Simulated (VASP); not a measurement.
# MgF2 (Pa-3) in VASP: settings compared

Aim: see how the results for MgF2 move with the level of theory and the settings. Levels: PBE, r2SCAN. Tasks: electric field gradients.

Program: VASP 6.6.1. These are calculated values, not measurements. Logs are shortened: lines on timing, memory, paths and dates and some standing lists are left out, and cuts for length are marked.

### Step 1. Starting point

It takes space group Pa-3 (No. 205, cubic). The conventional cell has a = 4.761 Å, b = 4.761 Å, c = 4.761 Å, α = 90.00°, β = 90.00°, γ = 90.00°. Around Mg (site symmetry -3) lie 6 F at 1.95 Å. Around F (site symmetry 3) lie 3 Mg at 1.95 Å.

### Step 2. Electric field gradients, PBE

INCAR

```
PREC = Accurate ; ENCUT = 520
EDIFF = 1E-8 ; ISMEAR = -1
SIGMA = 0.02 ; LREAL = F
LASPH = T ; NELM = 100
ALGO = Normal ; ISIF = 2
LWAVE = F ; LCHARG = F
GGA = PE ; LEFG = T
NBANDS = 44
```

KPOINTS

```
regular mesh
0
Gamma
  4 4 4
```

POSCAR

```
MgF2
1.0
    4.7615000000      0.0000000000      0.0000000000
    0.0000000000      4.7615000000      0.0000000000
    0.0000000000      0.0000000000      4.7615000000
Mg F
4 8
Direct
    0.0000000000      0.0000000000      0.0000000000
    0.5000000000      0.0000000000      0.5000000000
    0.5000000000      0.5000000000      0.0000000000
    0.0000000000      0.5000000000      0.5000000000
    0.3451000000      0.3451000000      0.3451000000
    0.1549000000      0.6549000000      0.8451000000
    0.8451000000      0.1549000000      0.6549000000
    0.6549000000      0.8451000000      0.1549000000
    0.6549000000      0.6549000000      0.6549000000
    0.8451000000      0.3451000000      0.1549000000
    0.1549000000      0.8451000000      0.3451000000
    0.3451000000      0.1549000000      0.8451000000
```

Potentials or basis: VASP PAW PBE potentials, release 64 (Mg, F).

Command:

```
$ cat potpaw_PBE.64/Mg/POTCAR potpaw_PBE.64/F/POTCAR > POTCAR
$ mpirun -np 1 vasp_std > vasp.out
```

OUTCAR:

```text
PREC = Accurate
   ENCUT = 520
   EDIFF = 1E-8
   ISMEAR = -1
   LREAL = F
   LASPH = T
   NELM = 100
   ISIF = 2
   GGA = PE

 ion  position               nearest neighbor table
   1  0.000  0.000  0.000-   6 1.95   7 1.95   8 1.95  10 1.95  11 1.95  12 1.95   2 3.37   3 3.37
                             4 3.37   2 3.37   4 3.37   3 3.37   4 3.37   4 3.37   2 3.37   3 3.37
   2  0.500  0.000  0.500-   5 1.95   7 1.95   8 1.95   9 1.95  11 1.95  12 1.95   1 3.37   3 3.37
                             4 3.37   1 3.37   3 3.37   3 3.37   4 3.37   3 3.37   1 3.37   4 3.37
   3  0.500  0.500  0.000-   5 1.95   6 1.95   8 1.95   9 1.95  10 1.95  12 1.95   1 3.37   2 3.37
                             4 3.37   2 3.37   4 3.37   1 3.37   2 3.37   2 3.37   1 3.37   4 3.37
   4  0.000  0.500  0.500-   5 1.95   6 1.95   7 1.95   9 1.95  10 1.95  11 1.95   1 3.37   2 3.37
                             3 3.37   1 3.37   3 3.37   1 3.37   2 3.37   1 3.37   2 3.37   3 3.37
   5  0.345  0.345  0.345-   2 1.95   3 1.95   4 1.95
   6  0.155  0.655  0.845-   1 1.95   3 1.95   4 1.95
   7  0.845  0.155  0.655-   1 1.95   2 1.95   4 1.95
   8  0.655  0.845  0.155-   1 1.95   2 1.95   3 1.95
   9  0.655  0.655  0.655-   2 1.95   3 1.95   4 1.95
  10  0.845  0.345  0.155-   1 1.95   3 1.95   4 1.95
  11  0.155  0.845  0.345-   1 1.95   2 1.95   4 1.95
  12  0.345  0.155  0.845-   1 1.95   2 1.95   3 1.95

  LATTYP: Found a simple cubic cell.
 ALAT       =     4.7615000000

  Lattice vectors:

 A1 = (   4.7615000000,   0.0000000000,   0.0000000000)
 A2 = (   0.0000000000,   4.7615000000,   0.0000000000)
 A3 = (   0.0000000000,   0.0000000000,   4.7615000000)

Analysis of symmetry for initial positions (statically):
=====================================================================
 Subroutine PRICEL returns:
 Original cell was already a primitive cell.

 Routine SETGRP: Setting up the symmetry group for a
 simple cubic supercell.

 Subroutine GETGRP returns: Found 24 space group operations
 (whereof  6 operations were pure point group operations)
 out of a pool of 48 trial point group operations.

The static configuration has the point symmetry S_6 .
 The point group associated with its full space group is T_h .

Analysis of symmetry for dynamics (positions and initial velocities):
=====================================================================
 Subroutine PRICEL returns:
 Original cell was already a primitive cell.

 Routine SETGRP: Setting up the symmetry group for a
 simple cubic supercell.

 Subroutine GETGRP returns: Found 24 space group operations
 (whereof  6 operations were pure point group operations)
 out of a pool of 48 trial point group operations.

The dynamic configuration has the point symmetry S_6 .
 The point group associated with its full space group is T_h .

 Subroutine INISYM returns: Found 24 space group operations
 (whereof  6 operations are pure point group operations),
 and found     1 'primitive' translations

----------------------------------------------------------------------------------------

                                     Primitive cell

  volume of cell :     107.9522

  direct lattice vectors                    reciprocal lattice vectors
     4.761500000  0.000000000  0.000000000     0.210017852  0.000000000  0.000000000
     0.000000000  4.761500000  0.000000000     0.000000000  0.210017852  0.000000000
     0.000000000  0.000000000  4.761500000     0.000000000  0.000000000  0.210017852

  length of vectors
     4.761500000  4.761500000  4.761500000     0.210017852  0.210017852  0.210017852

  position of ions in fractional coordinates (direct lattice)
     0.000000000  0.000000000  0.000000000
     0.500000000  0.000000000  0.500000000
     0.500000000  0.500000000  0.000000000
     0.000000000  0.500000000  0.500000000
     0.345100000  0.345100000  0.345100000
     0.154900000  0.654900000  0.845100000
     0.845100000  0.154900000  0.654900000
     0.654900000  0.845100000  0.154900000
     0.654900000  0.654900000  0.654900000
     0.845100000  0.345100000  0.154900000
     0.154900000  0.845100000  0.345100000
[... 101 lines left out ...]
   AEXX    =    0.0000 exact exchange contribution
   IVDW    =     0    specifies the selected vdW correction
   LEPSILON=     F    determine dielectric tensor
   LRPA    =     F    only Hartree local field effects (RPA)
 non-spin polarized calculation
  energy-cutoff  :      520.00
  volume of cell :      107.95
 maximum number of plane-waves:      2945
   NGX = 17   NGY = 17   NGZ = 17

 number of electron      63.9999931 magnetization

 Free energy of the ion-electron system (eV)
  ---------------------------------------------------
  ext. energy  EPLUGINS =         0.00000000
  ---------------------------------------------------
  free energy    TOTEN  =       -61.23838267 eV

  energy without entropy =      -61.23838267  energy(sigma->0) =      -61.23838267

 E-fermi :   0.8672     XC(G=0): -10.8098

 val. band max:        0.4158597015   @ k =   0.0000   0.0000   0.0000
 cond. band min:       8.3072862411   @ k =   0.0000   0.0000   0.0000
 fundamental gap:      7.8914265396
 Fermi energy:         0.8672314846

 k-point     1 :       0.0000    0.0000    0.0000
  band No.  band energies     occupation
      1     -21.0289      2.00000
      2     -19.9640      2.00000
      3     -19.9640      2.00000
      4     -19.9640      2.00000
      5     -19.7704      2.00000
      6     -19.7704      2.00000
[... 506 lines left out ...]
     43      16.7577      0.00000
     44      16.7577      0.00000

------------------------ aborting loop because EDIFF is reached ----------------------------------------

  FORCE on cell =-STRESS in cart. coord.  units (eV):
  Direction    XX          YY          ZZ          XY          YZ          ZX
  --------------------------------------------------------------------------------------
  -------------------------------------------------------------------------------------
  Total       14.1041693     14.1041693     14.1041693      0.0000000      0.0000000      0.0000000
  in kB      209.3277129    209.3277129    209.3277129      0.0000000      0.0000000      0.0000000
  external PRESSURE =     209.3277129 kB  Pullay stress =       0.0000000 kB

 VOLUME and BASIS-vectors are now :
 -----------------------------------------------------------------------------
  energy-cutoff  :      520.00
  volume of cell :      107.95
      direct lattice vectors                 reciprocal lattice vectors
     4.761500000  0.000000000  0.000000000     0.210017852  0.000000000  0.000000000
     0.000000000  4.761500000  0.000000000     0.000000000  0.210017852  0.000000000
     0.000000000  0.000000000  4.761500000     0.000000000  0.000000000  0.210017852

 POSITION                                       TOTAL-FORCE (eV/Angst)
 -----------------------------------------------------------------------------------
      0.00000      0.00000      0.00000         0.000000      0.000000      0.000000
      2.38075      0.00000      2.38075         0.000000      0.000000      0.000000
      2.38075      2.38075      0.00000         0.000000      0.000000      0.000000
      0.00000      2.38075      2.38075         0.000000      0.000000      0.000000
      1.64319      1.64319      1.64319        -0.007802     -0.007802     -0.007802
      0.73756      3.11831      4.02394         0.007802      0.007802     -0.007802
      4.02394      0.73756      3.11831        -0.007802      0.007802      0.007802
      3.11831      4.02394      0.73756         0.007802     -0.007802      0.007802
      3.11831      3.11831      3.11831         0.007802      0.007802      0.007802
      4.02394      1.64319      0.73756        -0.007802     -0.007802      0.007802
      0.73756      4.02394      1.64319         0.007802     -0.007802     -0.007802
      1.64319      0.73756      4.02394        -0.007802      0.007802     -0.007802
 -----------------------------------------------------------------------------------
    total drift:                                0.000000     -0.000000      0.000000

  FREE ENERGIE OF THE ION-ELECTRON SYSTEM (eV)
  ---------------------------------------------------
  free  energy   TOTEN  =       -61.2383826671 eV

  energy  without entropy=      -61.2383826671  energy(sigma->0) =      -61.23838267

 Electric field gradients (V/A^2)
---------------------------------------------------------------------
 ion       V_xx      V_yy      V_zz      V_xy      V_xz      V_yz
---------------------------------------------------------------------
   1       0.000     0.000    -0.000     6.086     6.086     6.086
   2       0.000     0.000    -0.000     6.086    -6.086    -6.086
   3       0.000     0.000    -0.000    -6.086    -6.086     6.086
   4      -0.000     0.000    -0.000    -6.086     6.086    -6.086
   5      -0.000    -0.000    -0.000   -22.837   -22.837   -22.837
   6      -0.000    -0.000    -0.000   -22.837    22.837    22.837
   7      -0.000    -0.000     0.000    22.837    22.837   -22.837
   8      -0.000    -0.000    -0.000    22.837   -22.837    22.837
   9      -0.000     0.000    -0.000   -22.837   -22.837   -22.837
  10      -0.000    -0.000    -0.000   -22.837    22.837    22.837
  11      -0.000    -0.000    -0.000    22.837    22.837   -22.837
  12      -0.000    -0.000    -0.000    22.837   -22.837    22.837
---------------------------------------------------------------------

 Electric field gradients after diagonalization (V/A^2)
 (convention: |V_zz| > |V_xx| > |V_yy|)
----------------------------------------------------------------------
 ion       V_xx      V_yy      V_zz     asymmetry (V_yy - V_xx)/ V_zz
----------------------------------------------------------------------
   1      -6.086    -6.086    12.172       0.000
   2      -6.086    -6.086    12.172       0.000
   3      -6.086    -6.086    12.172       0.000
   4      -6.086    -6.086    12.172       0.000
   5      22.837    22.837   -45.674       0.000
   6      22.837    22.837   -45.674       0.000
   7      22.837    22.837   -45.674       0.000
   8      22.837    22.837   -45.674       0.000
   9      22.837    22.837   -45.674       0.000
  10      22.837    22.837   -45.674       0.000
  11      22.837    22.837   -45.674       0.000
  12      22.837    22.837   -45.674       0.000
----------------------------------------------------------------------

           NMR quadrupolar parameters

 Cq : quadrupolar parameter    Cq=e*Q*V_zz/h
 eta: asymmetry parameters     (V_yy - V_xx)/ V_zz
 Q  : nuclear electric quadrupole moment in mb (millibarn)
----------------------------------------------------------------------
 ion       Cq(MHz)       eta       Q (mb)
----------------------------------------------------------------------
   1       0.029       0.000       1.000
   2       0.029       0.000       1.000
   3       0.029       0.000       1.000
   4       0.029       0.000       1.000
   5      -0.110       0.000       1.000
   6      -0.110       0.000       1.000
   7      -0.110       0.000       1.000
   8      -0.110       0.000       1.000
   9      -0.110       0.000       1.000
  10      -0.110       0.000       1.000
  11      -0.110       0.000       1.000
  12      -0.110       0.000       1.000
----------------------------------------------------------------------
```

Run time: 35 s. Hardware: 1 thread of Intel Xeon 6975P-C (Granite Rapids), shared host; peak memory 0.21 GiB.

Results:

```
Free energy            : -61.2384 eV
Pressure               : 20.9 GPa
Largest force          : 0.014 eV/Å
Band gap on the k mesh : 7.89 eV, direct
```

Forces in eV/Å, atoms in the order of the input:
```
Mg   0.000  0.000  0.000
Mg   0.000  0.000  0.000
Mg   0.000  0.000  0.000
Mg   0.000  0.000  0.000
F   -0.008 -0.008 -0.008
F    0.008  0.008 -0.008
F   -0.008  0.008  0.008
F    0.008 -0.008  0.008
F    0.008  0.008  0.008
F   -0.008 -0.008  0.008
F    0.008 -0.008 -0.008
F   -0.008  0.008 -0.008
```

Levels at points of the mesh, in eV from the valence-band top:
```tsv
k point	band 29	band 30	band 31	band 32	band 33	band 34	band 35	band 36
(0.00, 0.00, 0.00)	-0.52	0.00	0.00	0.00	7.89	13.65	13.65	13.65
(0.50, 0.00, 0.00)	-0.34	-0.34	-0.10	-0.10	10.29	10.29	14.02	14.02
(0.50, 0.50, 0.00)	-0.33	-0.33	-0.33	-0.33	11.90	11.90	11.90	11.90
(0.50, 0.50, 0.50)	-0.54	-0.54	-0.54	-0.54	12.92	12.92	12.92	12.92
```

Electric field gradients, principal values (V/Å²):
| atom | Vxx | Vyy | Vzz |
| --- | --- | --- | --- |
| 1 Mg | -6.086 | -6.086 | 12.172 |
| 2 Mg | -6.086 | -6.086 | 12.172 |
| 3 Mg | -6.086 | -6.086 | 12.172 |
| 4 Mg | -6.086 | -6.086 | 12.172 |
| 5 F | 22.837 | 22.837 | -45.674 |
| 6 F | 22.837 | 22.837 | -45.674 |
| 7 F | 22.837 | 22.837 | -45.674 |
| 8 F | 22.837 | 22.837 | -45.674 |
| 9 F | 22.837 | 22.837 | -45.674 |
| 10 F | 22.837 | 22.837 | -45.674 |
| 11 F | 22.837 | 22.837 | -45.674 |
| 12 F | 22.837 | 22.837 | -45.674 |

Caveat: so large a pressure means that the cell lies far from this level's equilibrium, or that cutoff or potentials fall short. A hybrid or GW would open this gap; PBE tends to underestimate it.

### Step 3. Electric field gradients, r2SCAN

INCAR

```
SYSTEM = MgF2
PREC     = Accurate       ! precision mode
ENCUT    = 520            ! plane-wave cutoff, eV
EDIFF    = 1E-8           ! SCF threshold, eV
ISMEAR   = -1             ! smearing method
SIGMA    = 0.02           ! smearing width, eV
LREAL    = .False.        ! projectors in reciprocal space
LASPH    = .True.         ! aspherical terms in the spheres
NELM     = 80             ! most SCF steps
ALGO     = Normal         ! electronic algorithm
ISIF     = 2              ! what is computed and relaxed
LWAVE    = .False.        ! write WAVECAR
LCHARG   = .False.        ! write CHGCAR
METAGGA  = R2SCAN         ! meta-GGA
LMIXTAU  = .True.       
LEFG     = .True.       
NBANDS   = 44             ! bands
```

KPOINTS

```
regular mesh
0
Gamma
  4 4 4
  0 0 0
```

POSCAR is that of step 2.

Potentials or basis: VASP PAW PBE potentials, release 64 (Mg, F).

Command:

```
$ cat potpaw_PBE.64/Mg/POTCAR potpaw_PBE.64/F/POTCAR > POTCAR
$ mpirun -np 1 vasp_std > vasp.out
```

OUTCAR:

```text
SYSTEM = MgF2
   PREC = Accurate
   ENCUT = 520
   EDIFF = 1E-8
   ISMEAR = -1
   LREAL = .False.
   LASPH = .True.
   NELM = 80
   ISIF = 2
   METAGGA = R2SCAN

 ion  position               nearest neighbor table
   1  0.000  0.000  0.000-   6 1.95   7 1.95   8 1.95  10 1.95  11 1.95  12 1.95   2 3.37   3 3.37
                             4 3.37   2 3.37   4 3.37   3 3.37   4 3.37   4 3.37   2 3.37   3 3.37
   2  0.500  0.000  0.500-   5 1.95   7 1.95   8 1.95   9 1.95  11 1.95  12 1.95   1 3.37   3 3.37
                             4 3.37   1 3.37   3 3.37   3 3.37   4 3.37   3 3.37   1 3.37   4 3.37
   3  0.500  0.500  0.000-   5 1.95   6 1.95   8 1.95   9 1.95  10 1.95  12 1.95   1 3.37   2 3.37
                             4 3.37   2 3.37   4 3.37   1 3.37   2 3.37   2 3.37   1 3.37   4 3.37
   4  0.000  0.500  0.500-   5 1.95   6 1.95   7 1.95   9 1.95  10 1.95  11 1.95   1 3.37   2 3.37
                             3 3.37   1 3.37   3 3.37   1 3.37   2 3.37   1 3.37   2 3.37   3 3.37
   5  0.345  0.345  0.345-   2 1.95   3 1.95   4 1.95
   6  0.155  0.655  0.845-   1 1.95   3 1.95   4 1.95
   7  0.845  0.155  0.655-   1 1.95   2 1.95   4 1.95
   8  0.655  0.845  0.155-   1 1.95   2 1.95   3 1.95
[... 788 lines left out ...]
   4      -5.872    -5.872    11.744       0.000
   5      22.457    22.457   -44.914       0.000
   6      22.457    22.457   -44.914       0.000
   7      22.457    22.457   -44.914       0.000
   8      22.457    22.457   -44.914       0.000
   9      22.457    22.457   -44.914       0.000
  10      22.457    22.457   -44.914       0.000
  11      22.457    22.457   -44.914       0.000
  12      22.457    22.457   -44.914       0.000
----------------------------------------------------------------------

           NMR quadrupolar parameters

 Cq : quadrupolar parameter    Cq=e*Q*V_zz/h
 eta: asymmetry parameters     (V_yy - V_xx)/ V_zz
 Q  : nuclear electric quadrupole moment in mb (millibarn)
----------------------------------------------------------------------
 ion       Cq(MHz)       eta       Q (mb)
----------------------------------------------------------------------
   1       0.028       0.000       1.000
   2       0.028       0.000       1.000
   3       0.028       0.000       1.000
   4       0.028       0.000       1.000
   5      -0.109       0.000       1.000
   6      -0.109       0.000       1.000
   7      -0.109       0.000       1.000
   8      -0.109       0.000       1.000
   9      -0.109       0.000       1.000
  10      -0.109       0.000       1.000
  11      -0.109       0.000       1.000
  12      -0.109       0.000       1.000
----------------------------------------------------------------------
```

OSZICAR:

```text
N       E                     dE             d eps       ncg     rms          rms(c)
DAV:   1     0.332479337940E+03    0.33248E+03   -0.37960E+04  1032   0.145E+03
DAV:   2    -0.932411044659E+02   -0.42572E+03   -0.41926E+03  1176   0.343E+02
DAV:   3    -0.109434129260E+03   -0.16193E+02   -0.16147E+02  1180   0.647E+01
[... 18 lines left out ...]
DAV:  22    -0.864828440482E+02   -0.12523E-05   -0.24404E-06  1008   0.103E-02    0.183E-03
DAV:  23    -0.864828440975E+02   -0.49213E-07   -0.32159E-07  1020   0.412E-03    0.598E-04
DAV:  24    -0.864828443061E+02   -0.20868E-06   -0.48757E-08   944   0.164E-03    0.103E-03
DAV:  25    -0.864828443770E+02   -0.70902E-07   -0.34022E-08   880   0.113E-03    0.478E-04
DAV:  26    -0.864828443728E+02    0.42292E-08   -0.41458E-09   660   0.552E-04
   1 F= -.86482844E+02 E0= -.86482844E+02  d E =-.251527E-11
```

It took 2.4 min on 1 thread of Intel Xeon 6975P-C (Granite Rapids), shared host; peak memory 0.23 GiB.

What came out:

- Free energy: -86.4828 eV
- Pressure: 14.3 GPa
- Largest force: 0.032 eV/Å
- Band gap on the k mesh: 8.87 eV, direct

Forces in eV/Å, atoms in the order of the input:
```
Mg   0.000  0.000  0.000
Mg   0.000  0.000  0.000
Mg   0.000  0.000  0.000
Mg   0.000  0.000  0.000
F   -0.018 -0.018 -0.018
F    0.018  0.018 -0.018
F   -0.018  0.018  0.018
F    0.018 -0.018  0.018
F    0.018  0.018  0.018
F   -0.018 -0.018  0.018
F    0.018 -0.018 -0.018
F   -0.018  0.018 -0.018
```

Levels at points of the mesh, in eV from the valence-band top:
| k point | band 29 | band 30 | band 31 | band 32 | band 33 | band 34 | band 35 | band 36 |
| --- | --- | --- | --- | --- | --- | --- | --- | --- |
| (0.00, 0.00, 0.00) | -0.53 | 0.00 | 0.00 | 0.00 | 8.87 | 14.73 | 14.73 | 14.73 |
| (0.50, 0.00, 0.00) | -0.34 | -0.34 | -0.10 | -0.10 | 11.31 | 11.31 | 15.14 | 15.14 |
| (0.50, 0.50, 0.00) | -0.34 | -0.34 | -0.34 | -0.34 | 12.95 | 12.95 | 12.95 | 12.95 |
| (0.50, 0.50, 0.50) | -0.55 | -0.55 | -0.55 | -0.55 | 13.96 | 13.96 | 13.96 | 13.96 |

Electric field gradients, principal values (V/Å²):
```
atom     Vxx     Vyy      Vzz
1 Mg  -5.872  -5.872   11.744
2 Mg  -5.872  -5.872   11.744
3 Mg  -5.872  -5.872   11.744
4 Mg  -5.872  -5.872   11.744
 5 F  22.457  22.457  -44.914
 6 F  22.457  22.457  -44.914
 7 F  22.457  22.457  -44.914
 8 F  22.457  22.457  -44.914
 9 F  22.457  22.457  -44.914
10 F  22.457  22.457  -44.914
11 F  22.457  22.457  -44.914
12 F  22.457  22.457  -44.914
```

Caveat: the PAW data sets were made with another functional, which shifts forces and pressure a little. r2SCAN opens gaps a little over a GGA but as a rule still falls short of measured ones.
